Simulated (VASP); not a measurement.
# Ca3BiN in VASP: one cell, several levels of theory

Aim: gap, levels, forces and stress of Ca3BiN built on the database structure prototype, under -4.0 % equal strain in all directions at fixed geometry. Runs: PBE, r2SCAN. The results are then set beside those of the unnamed code for the same cell.

Program: VASP 6.6.1. PAW datasets, plane waves. Spin-unpolarised throughout; all numbers are computed.

## 1. The cell

The cell comes from an earlier relaxation with r2SCAN in another program.

The symmetry is Pm-3m (No. 221, cubic); a = 4.689 Å in the conventional setting, 20.63 Å³ an atom. Ca has 2 N at 2.34 Å and 4 Bi at 3.32 Å; Bi has 12 Ca at 3.32 Å; N has 6 Ca at 2.34 Å.

Structure file:

```cif
data_structure
_symmetry_space_group_name_H-M 'Pm-3m'
_symmetry_Int_Tables_number 221
_cell_length_a 4.6895
_cell_length_b 4.6895
_cell_length_c 4.6895
_cell_angle_alpha 90.000
_cell_angle_beta 90.000
_cell_angle_gamma 90.000
_cell_volume 103.13
loop_
_atom_site_label
_atom_site_type_symbol
_atom_site_symmetry_multiplicity
_atom_site_Wyckoff_symbol
_atom_site_fract_x
_atom_site_fract_y
_atom_site_fract_z
_atom_site_occupancy
Ca1 Ca 3 c 0.50000 0.00000 0.50000 1
Bi1 Bi 1 a 0.00000 0.00000 0.00000 1
N1 N 1 b 0.50000 0.50000 0.50000 1
```

## 2. PBE

INCAR reads:

```
ENCUT = 520.000000
SIGMA = 0.020000
EDIFF = 1.00e-07
GGA = PE
PREC = Accurate
IBRION = -1
ISIF = 2
ISMEAR = -1
NBANDS = 33
NELM = 120
NSW = 0
LASPH = .TRUE.
LCHARG = .FALSE.
LWAVE = .FALSE.
LREAL = .FALSE.
```

KPOINTS reads:

```
KPOINTS created by Atomic Simulation Environment
0
Gamma
6 6 6
0 0 0
```

KPOINTS_OPT reads:

```
special points
4
Reciprocal
0.0000000000 0.0000000000 0.0000000000 1
0.0000000000 0.5000000000 0.0000000000 1
0.5000000000 0.5000000000 0.0000000000 1
0.5000000000 0.5000000000 0.5000000000 1
```

POSCAR reads:

```
Ca Bi N
 1.0000000000000000
     4.6894686021999998    0.0000000000000000    0.0000000000000000
     0.0000000000000000    4.6894686021999998    0.0000000000000000
     0.0000000000000000    0.0000000000000000    4.6894686021999998
 Ca  Bi  N
   3   1   1
Cartesian
  2.3447343010999999  0.0000000000000000  2.3447343010999999
  0.0000000000000000  2.3447343010999999  2.3447343010999999
  2.3447343010999999  2.3447343010999999  0.0000000000000000
  0.0000000000000000  0.0000000000000000  0.0000000000000000
  2.3447343010999999  2.3447343010999999  2.3447343010999999
```

Potentials: the recommended PBE PAW datasets, 50 valence electrons in the neutral cell.

On the command line:

```console
$ mpirun -np 1 vasp_std
```

Standard output, without the iteration lines:

```text
POSCAR found type information on POSCAR CaBiN
 POSCAR found :  3 types and       5 ions
 LDA part: xc-table for (Slater+PW92), standard interpolation
 POSCAR, INCAR and KPOINTS ok, starting setup
 FFT: planning ... GRIDC
 FFT: planning ... GRID_SOFT
 FFT: planning ... GRID
 WAVECAR not read
 entering main loop
 Start KPOINTS_OPT (optional k-point list driver)
k-point batch [1-4\4]
```

OSZICAR:

```text
N       E                     dE             d eps       ncg     rms          rms(c)
DAV:   1     0.570966358354E+03    0.57097E+03   -0.25093E+04  1320   0.163E+03
DAV:   2     0.266334779077E+02   -0.54433E+03   -0.52733E+03  1356   0.481E+02
DAV:   3    -0.248629425736E+02   -0.51496E+02   -0.50985E+02  2101   0.139E+02
DAV:   4    -0.275516585541E+02   -0.26887E+01   -0.26735E+01  1864   0.282E+01
DAV:   5    -0.277573125925E+02   -0.20565E+00   -0.20558E+00  2223   0.707E+00    0.120E+01
DAV:   6    -0.229868598517E+02    0.47705E+01   -0.27424E+01  1678   0.186E+01    0.565E+00
DAV:   7    -0.227945091640E+02    0.19235E+00   -0.23807E+00  1681   0.108E+01    0.290E+00
DAV:   8    -0.226911203844E+02    0.10339E+00   -0.59989E-01  1820   0.567E+00    0.817E-01
DAV:   9    -0.226870022988E+02    0.41181E-02   -0.13533E-01  1750   0.185E+00    0.382E-01
DAV:  10    -0.226877990736E+02   -0.79677E-03   -0.33307E-02  2086   0.103E+00    0.154E-01
DAV:  11    -0.226869810968E+02    0.81798E-03   -0.10239E-02  1890   0.554E-01    0.966E-02
DAV:  12    -0.226870970221E+02   -0.11593E-03   -0.14277E-03  1767   0.248E-01    0.857E-02
DAV:  13    -0.226869021310E+02    0.19489E-03   -0.11597E-03  1789   0.202E-01    0.863E-03
DAV:  14    -0.226869126059E+02   -0.10475E-04   -0.12068E-04  1688   0.489E-02    0.651E-03
DAV:  15    -0.226869132951E+02   -0.68916E-06   -0.64264E-06  2278   0.118E-02    0.588E-03
DAV:  16    -0.226869120126E+02    0.12824E-05   -0.53973E-06  1331   0.109E-02    0.105E-03
DAV:  17    -0.226869121034E+02   -0.90778E-07   -0.50220E-07  1231   0.376E-03
   1 F= -.22686912E+02 E0= -.22686871E+02  d E =-.831918E-04
       N       E                     dE             ncg
DAV:   1     0.139974455828E+04   -0.43514E+04      264
DAV:   2    -0.728741203001E+03   -0.21285E+04      264
DAV:   3    -0.922997189869E+03   -0.19426E+03      397
DAV:   4    -0.937762518003E+03   -0.14765E+02      416
DAV:   5    -0.938343432917E+03   -0.58091E+00      408
DAV:   6    -0.938358656274E+03   -0.15223E-01      392
DAV:   7    -0.938359141199E+03   -0.48492E-03      367
DAV:   8    -0.938359180758E+03   -0.39559E-04      456
DAV:   9    -0.938359181456E+03   -0.69776E-06      327
DAV:  10    -0.938359181493E+03   -0.37787E-07      256
```

The lines after F= are the extra pass for the points of KPOINTS_OPT, at fixed density; their E is not a total energy.

Parts of OUTCAR:

```text
k-points           NKPTS =     20   k-points in BZ     NKDIM =     20   number of bands    NBANDS=     33

   NELECT =      50.0000    total number of electrons

   dimension x,y,z NGX =    36 NGY =   36 NGZ =   36
   dimension x,y,z NGXF=    72 NGYF=   72 NGZF=   72

  energy-cutoff  :      520.00
  volume of cell :      103.13
      direct lattice vectors                 reciprocal lattice vectors
     4.689468602  0.000000000  0.000000000     0.213243778  0.000000000  0.000000000
     0.000000000  4.689468602  0.000000000     0.000000000  0.213243778  0.000000000
     0.000000000  0.000000000  4.689468602     0.000000000  0.000000000  0.213243778

 k-points in reciprocal lattice and weights: KPOINTS created by Atomic Simulation Env
   0.00000000  0.00000000  0.00000000       0.005
   0.16666667  0.00000000  0.00000000       0.028
   0.33333333  0.00000000  0.00000000       0.028
   0.50000000  0.00000000  0.00000000       0.014
   0.16666667  0.16666667  0.00000000       0.056
   0.33333333  0.16666667  0.00000000       0.111
   0.50000000  0.16666667  0.00000000       0.056
   0.33333333  0.33333333  0.00000000       0.056
[... 12 more k-points ...]

 E-fermi :   5.8520

 k-point     1 :       0.0000    0.0000    0.0000
  band No.  band energies     occupation
      1     -34.5326      2.00000
      2     -34.4085      2.00000
      3     -34.4085      2.00000
      4     -16.3235      2.00000
      5     -16.3235      2.00000
      6     -16.3235      2.00000
      7     -16.3175      2.00000
      8     -16.3175      2.00000
      9     -15.8489      2.00000
     10     -15.8489      2.00000
     11     -15.8489      2.00000
     12     -15.6056      2.00000
     13     -15.6056      2.00000
     14     -15.6056      2.00000
     15     -15.2589      2.00000
     16     -15.2589      2.00000
     17     -15.2589      2.00000
     18      -6.9771      2.00000
     19      -5.1523      2.00000
     20       4.2094      2.00000
     21       4.2094      2.00000
     22       4.2094      2.00000
     23       5.7683      1.96997
     24       5.7683      1.96997
     25       5.7683      1.96997
     26       5.9274      0.04504
     27       5.9274      0.04504
     28       7.1074      0.00000
     29       7.1074      0.00000
     30       7.1074      0.00000
     31       7.4049      0.00000
     32      10.1327      0.00000
     33      10.1327      0.00000

 k-point     2 :       0.1667    0.0000    0.0000
  band No.  band energies     occupation
      1     -34.5252      2.00000
      2     -34.4157      2.00000
      3     -34.4084      2.00000
      4     -16.3385      2.00000
      5     -16.3385      2.00000
      6     -16.3265      2.00000
      7     -16.3234      2.00000
      8     -16.3157      2.00000
      9     -15.8309      2.00000
     10     -15.8198      2.00000
     11     -15.8198      2.00000
     12     -15.6064      2.00000
     13     -15.6064      2.00000
     14     -15.5990      2.00000
     15     -15.3078      2.00000
     16     -15.2714      2.00000
     17     -15.2714      2.00000
     18      -6.8562      2.00000
     19      -5.0748      2.00000
     20       3.4793      2.00000
     21       4.1957      2.00000
     22       4.1957      2.00000
     23       4.7361      2.00000
     24       5.2972      2.00000
     25       5.2972      2.00000
     26       6.1452      0.00000
     27       6.6111      0.00000
     28       7.2096      0.00000
     29       7.8129      0.00000
     30       7.8129      0.00000
     31       8.4619      0.00000
     32       9.8844      0.00000
     33      10.3006      0.00000

[... the tables of k-points 3 to 20 left out ...]

  Total        6.6594857      6.6594857      6.6594857     -0.0000000     -0.0000000     -0.0000000
  in kB      103.4618827    103.4618827    103.4618827     -0.0000000     -0.0000000     -0.0000000
  external PRESSURE =     103.4618827 kB  Pullay stress =       0.0000000 kB

 POSITION                                       TOTAL-FORCE (eV/Angst)
 -----------------------------------------------------------------------------------
      2.34473      0.00000      2.34473         0.000000      0.000000      0.000000
      0.00000      2.34473      2.34473         0.000000      0.000000      0.000000
      2.34473      2.34473      0.00000         0.000000      0.000000      0.000000
      0.00000      0.00000      0.00000         0.000000      0.000000      0.000000
      2.34473      2.34473      2.34473         0.000000      0.000000      0.000000
 -----------------------------------------------------------------------------------
    total drift:                                0.000000      0.000000      0.000000

  FREE ENERGIE OF THE ION-ELECTRON SYSTEM (eV)
  ---------------------------------------------------
  free  energy   TOTEN  =       -22.6869121034 eV

  energy  without entropy=      -22.6868289117  energy(sigma->0) =      -22.68687051
```

Hardware: 1 MPI rank of Intel Xeon Platinum 8488C, shared host.

The levels at the points of KPOINTS_OPT are read from vasprun.xml.

Levels at the named points, in eV from the top of band v (v: the last filled band by count, c: the next):

| point | v−1 | v | c | c+1 |
| --- | --- | --- | --- | --- |
| Γ | 0.00 | 0.00 | 0.16 | 0.16 |
| X | -1.30 | -1.30 | 1.33 | 1.89 |
| M | -1.74 | -1.60 | 2.39 | 2.78 |
| R | -2.29 | -2.29 | 2.06 | 2.06 |

PBE gives a direct gap of 0.16 eV at Γ. The pressure is 10.35 GPa; the forces vanish within 0.01 eV/Å.

## 3. Single point with r2SCAN

INCAR reads:

```
ENCUT = 520.000000
SIGMA = 0.010000
EDIFF = 1.00e-07
ALGO = Normal
METAGGA = R2SCAN
PREC = Accurate
IBRION = -1
ISIF = 2
ISMEAR = 0
NBANDS = 33
NELM = 120
NSW = 0
LASPH = .TRUE.
LCHARG = .FALSE.
LWAVE = .FALSE.
LREAL = .FALSE.
```

KPOINTS is that of step 2.

KPOINTS_OPT is that of step 2.

POSCAR is that of step 2.

On the command line:

```console
$ mpirun -np 1 vasp_std
```

Printed to the terminal (iteration lines stand in OSZICAR):

```text
POSCAR found type information on POSCAR CaBiN
 POSCAR found :  3 types and       5 ions
 -----------------------------------------------------------------------------
|                                                                             |
|                                                                             |
|     You enforced a specific xc type in the INCAR file but a different       |
|     I HOPE YOU KNOW WHAT YOU ARE DOING!                                     |
|                                                                             |
 -----------------------------------------------------------------------------

 LDA part: xc-table for (None), standard interpolation
 POSCAR, INCAR and KPOINTS ok, starting setup
 FFT: planning ... GRIDC
 FFT: planning ... GRID_SOFT
 FFT: planning ... GRID
 WAVECAR not read
 entering main loop
 Start KPOINTS_OPT (optional k-point list driver)
k-point batch [1-4\4]
```

OSZICAR (excerpt; [...] marks lines left out):

```text
N       E                     dE             d eps       ncg     rms          rms(c)
DAV:   1     0.510707248052E+03    0.51071E+03   -0.25646E+04  1320   0.167E+03
DAV:   2    -0.535175602882E+02   -0.56422E+03   -0.54678E+03  1356   0.496E+02
DAV:   3    -0.106805713726E+03   -0.53288E+02   -0.52727E+02  2094   0.144E+02
DAV:   4    -0.110312560752E+03   -0.35068E+01   -0.34741E+01  1944   0.310E+01
DAV:   5    -0.110542128495E+03   -0.22957E+00   -0.22947E+00  2183   0.740E+00    0.108E+01
DAV:   6    -0.941890681580E+02    0.16353E+02   -0.22408E+01  1802   0.301E+01    0.468E+00
DAV:   7    -0.944313851788E+02   -0.24232E+00   -0.14534E+00  1803   0.669E+00    0.320E+00
DAV:   8    -0.944836799977E+02   -0.52295E-01   -0.94070E-01  1775   0.508E+00    0.161E+00
DAV:   9    -0.944260017715E+02    0.57678E-01   -0.27202E-01  1800   0.245E+00    0.511E-01
DAV:  10    -0.944321301770E+02   -0.61284E-02   -0.11804E-01  1696   0.167E+00    0.522E-01
[... 10 lines left out ...]
   1 F= -.94426556E+02 E0= -.94426556E+02  d E =-.677186-123
       N       E                     dE             ncg
DAV:   1     0.135439883871E+04   -0.43967E+04      264
DAV:   2    -0.867498902493E+03   -0.22219E+04      264
DAV:   3    -0.107060215777E+04   -0.20310E+03      397
DAV:   4    -0.108558041629E+04   -0.14978E+02      416
DAV:   5    -0.108615069566E+04   -0.57028E+00      424
DAV:   6    -0.108616277196E+04   -0.12076E-01      400
DAV:   7    -0.108616318163E+04   -0.40967E-03      384
DAV:   8    -0.108616321144E+04   -0.29811E-04      464
DAV:   9    -0.108616321217E+04   -0.72711E-06      344
DAV:  10    -0.108616321220E+04   -0.31949E-07      248
```

Parts of OUTCAR:

```text
k-points           NKPTS =     20   k-points in BZ     NKDIM =     20   number of bands    NBANDS=     33

   NELECT =      50.0000    total number of electrons

   dimension x,y,z NGX =    36 NGY =   36 NGZ =   36
   dimension x,y,z NGXF=    72 NGYF=   72 NGZF=   72

  energy-cutoff  :      520.00
  volume of cell :      103.13
      direct lattice vectors                 reciprocal lattice vectors
     4.689468602  0.000000000  0.000000000     0.213243778  0.000000000  0.000000000
     0.000000000  4.689468602  0.000000000     0.000000000  0.213243778  0.000000000
     0.000000000  0.000000000  4.689468602     0.000000000  0.000000000  0.213243778

 k-points in reciprocal lattice and weights: KPOINTS created by Atomic Simulation Env
   0.00000000  0.00000000  0.00000000       0.005
   0.16666667  0.00000000  0.00000000       0.028
   0.33333333  0.00000000  0.00000000       0.028
   0.50000000  0.00000000  0.00000000       0.014
   0.16666667  0.16666667  0.00000000       0.056
   0.33333333  0.16666667  0.00000000       0.111
   0.50000000  0.16666667  0.00000000       0.056
   0.33333333  0.33333333  0.00000000       0.056
[... 12 more k-points ...]

 E-fermi :   5.8098

 k-point     1 :       0.0000    0.0000    0.0000
  band No.  band energies     occupation
      1     -36.3004      2.00000
      2     -36.1781      2.00000
      3     -36.1781      2.00000
      4     -16.9119      2.00000
      5     -16.9119      2.00000
      6     -16.9119      2.00000
      7     -16.9056      2.00000
      8     -16.9056      2.00000
      9     -16.7389      2.00000
     10     -16.7389      2.00000
     11     -16.7389      2.00000
     12     -16.5011      2.00000
     13     -16.5011      2.00000
     14     -16.5011      2.00000
     15     -16.1448      2.00000
     16     -16.1448      2.00000
     17     -16.1448      2.00000
     18      -7.8618      2.00000
     19      -5.6598      2.00000
     20       4.0598      2.00000
     21       4.0598      2.00000
     22       4.0598      2.00000
     23       5.6443      2.00000
     24       5.6443      2.00000
     25       5.6443      2.00000
     26       6.1676      0.00000
     27       6.1676      0.00000
     28       7.3790      0.00000
     29       7.3790      0.00000
     30       7.3790      0.00000
     31       7.9838      0.00000
     32      10.4783      0.00000
     33      10.4783      0.00000

 k-point     2 :       0.1667    0.0000    0.0000
  band No.  band energies     occupation
      1     -36.2930      2.00000
      2     -36.1852      2.00000
      3     -36.1780      2.00000
      4     -16.9468      2.00000
      5     -16.9468      2.00000
      6     -16.9234      2.00000
      7     -16.9119      2.00000
      8     -16.9038      2.00000
      9     -16.7219      2.00000
     10     -16.6961      2.00000
     11     -16.6961      2.00000
     12     -16.4959      2.00000
     13     -16.4959      2.00000
     14     -16.4856      2.00000
     15     -16.1954      2.00000
     16     -16.1569      2.00000
     17     -16.1569      2.00000
     18      -7.7377      2.00000
     19      -5.5766      2.00000
     20       3.3486      2.00000
     21       4.0468      2.00000
     22       4.0468      2.00000
     23       4.6649      2.00000
     24       5.2075      2.00000
     25       5.2075      2.00000
     26       6.3889      0.00000
     27       6.8963      0.00000
     28       7.4872      0.00000
     29       8.0670      0.00000
     30       8.0670      0.00000
     31       8.9402      0.00000
     32      10.2196      0.00000
     33      10.6535      0.00000

[... the tables of k-points 3 to 20 left out ...]

  Total        6.4091051      6.4091051      6.4091051      0.0000000     -0.0000000     -0.0000000
  in kB       99.5719647     99.5719647     99.5719647      0.0000000     -0.0000000     -0.0000000
  external PRESSURE =      99.5719647 kB  Pullay stress =       0.0000000 kB

 POSITION                                       TOTAL-FORCE (eV/Angst)
 -----------------------------------------------------------------------------------
      2.34473      0.00000      2.34473         0.000000      0.000000      0.000000
      0.00000      2.34473      2.34473         0.000000      0.000000      0.000000
      2.34473      2.34473      0.00000         0.000000      0.000000      0.000000
      0.00000      0.00000      0.00000         0.000000      0.000000      0.000000
      2.34473      2.34473      2.34473         0.000000      0.000000      0.000000
 -----------------------------------------------------------------------------------
    total drift:                                0.000000      0.000000      0.000000

  FREE ENERGIE OF THE ION-ELECTRON SYSTEM (eV)
  ---------------------------------------------------
  free  energy   TOTEN  =       -94.4265559841 eV

  energy  without entropy=      -94.4265559841  energy(sigma->0) =      -94.42655598
```

Hardware: 1 MPI rank of Intel Xeon Platinum 8488C, shared host.

The levels at the points of KPOINTS_OPT are read from vasprun.xml.

Near the gap, in eV above the top of the last filled band v; c is the band after it:

| point | v−1 | v | c | c+1 |
| --- | --- | --- | --- | --- |
| Γ | 0.00 | 0.00 | 0.52 | 0.52 |
| X | -1.26 | -1.26 | 1.70 | 2.33 |
| M | -1.78 | -1.57 | 2.91 | 3.24 |
| R | -2.37 | -2.37 | 2.51 | 2.51 |

r2SCAN gives a direct gap of 0.52 eV at Γ. The pressure is 9.96 GPa; the forces vanish within 0.01 eV/Å.

## 4. What came out

```
 level  gap (eV)  pressure (GPa)  unnamed: gap (eV)  unnamed: pressure (GPa)
   PBE      0.16           10.35              0.17                   10.05
r2SCAN      0.52            9.96              0.53                    9.40
```

The gap runs from 0.16 eV (PBE) to 0.52 eV (r2SCAN). Spin-orbit coupling is left out, though the cell holds Bi (Z = 83); in an element this heavy it can shift bands and gaps by tenths of an eV. The two programs agree on the gap within 0.02 eV, far less than the spread between functionals. Each program uses its own PAW datasets and cutoff.

Wall time of the runs with 5 atoms in the input: PBE single point, 69 s; r2SCAN single point, 3.2 min. They ran on one MPI rank of Intel Xeon Platinum 8488C. This isn't a like-for-like benchmark. The machines were shared with other jobs, which can slow a run.
